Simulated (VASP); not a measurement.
A run of VASP 6.6.1 is set up as follows.

Contents of POSCAR:

```
SiMo
1.0
    3.2374146800     -0.1303360300     -0.0963836300
   -1.7315816600      3.0550371000      0.0566031700
   -0.1083717300      0.0109206400      3.5311080500
Si Mo
1 1
Direct
    0.0591441800      0.0519705200      0.9508481500
    0.2741891500      0.6146961500      0.5491518500
```

The input INCAR.step1:

```
SYSTEM = SiMo
PREC     = Accurate       ! precision mode
ENCUT    = 600            ! plane-wave cutoff, eV
EDIFF    = 1E-8           ! SCF threshold, eV
ISMEAR   = 0              ! smearing method
SIGMA    = 0.02           ! smearing width, eV
LREAL    = .False.        ! projectors in reciprocal space
LASPH    = .True.         ! aspherical terms in the spheres
NELM     = 100            ! most SCF steps
ALGO     = Normal         ! electronic algorithm
ISIF     = 3              ! what is computed and relaxed
LWAVE    = .False.        ! write WAVECAR
LCHARG   = .False.        ! write CHGCAR
GGA      = CA             ! functional
IBRION   = 2              ! ionic algorithm
NSW      = 40             ! ionic steps
EDIFFG   = -0.002         ! ionic threshold
```

The input INCAR.step2:

```
SYSTEM = SiMo
PREC     = Accurate       ! precision mode
ENCUT    = 600            ! plane-wave cutoff, eV
EDIFF    = 1E-8           ! SCF threshold, eV
ISMEAR   = 0              ! smearing method
SIGMA    = 0.02           ! smearing width, eV
LREAL    = .False.        ! projectors in reciprocal space
LASPH    = .True.         ! aspherical terms in the spheres
NELM     = 100            ! most SCF steps
ALGO     = Normal         ! electronic algorithm
ISIF     = 2              ! what is computed and relaxed
LWAVE    = .False.        ! write WAVECAR
LCHARG   = .False.        ! write CHGCAR
GGA      = CA             ! functional
IBRION   = 8              ! ionic algorithm
NSW      = 1              ! ionic steps
```

Contents of KPOINTS:

```
regular mesh
0
Gamma
  7 7 6
  0 0 0
```

Potentials or basis: VASP PAW LDA potentials, release 64 (Si, Mo_sv).

The run is started by

```bash
$ cat potpaw_LDA.64/Si/POTCAR potpaw_LDA.64/Mo_sv/POTCAR > POTCAR
$ cp INCAR.step1 INCAR
$ mpirun -np 1 vasp_std > vasp.out
$ cp CONTCAR POSCAR
$ cp INCAR.step2 INCAR
$ mpirun -np 1 vasp_std > vasp.out
```

**Question.** Predict the highest phonon frequency at Γ, LO-TO splitting left out.

**Answer.** 420 cm⁻¹.

**Question.** Predict the relaxed volume.

**Answer.** 14.35 Å³/atom.

**Question.** What does it give for the space group after relaxing (to 0.05 Å)?

**Answer.** P-6m2 (No. 187).

Final structure:
```
CELL_PARAMETERS angstrom
3.09180 0.00116 -0.00081
-1.54767 2.67684 -0.00321
0.00071 0.00477 3.46713
ATOMIC_POSITIONS crystal
Si 0.00006 0.99998 0.99999
Mo 0.33327 0.66669 0.50001
```

Caveat: the volume moved by over 15 % at a fixed basis, so the end points are rough.

Time and hardware: the LDA phonon run behind this needed 14 min (wall time) on one MPI rank of AMD EPYC 9R45 (Zen 5). The host was shared with other jobs, which can slow a run.
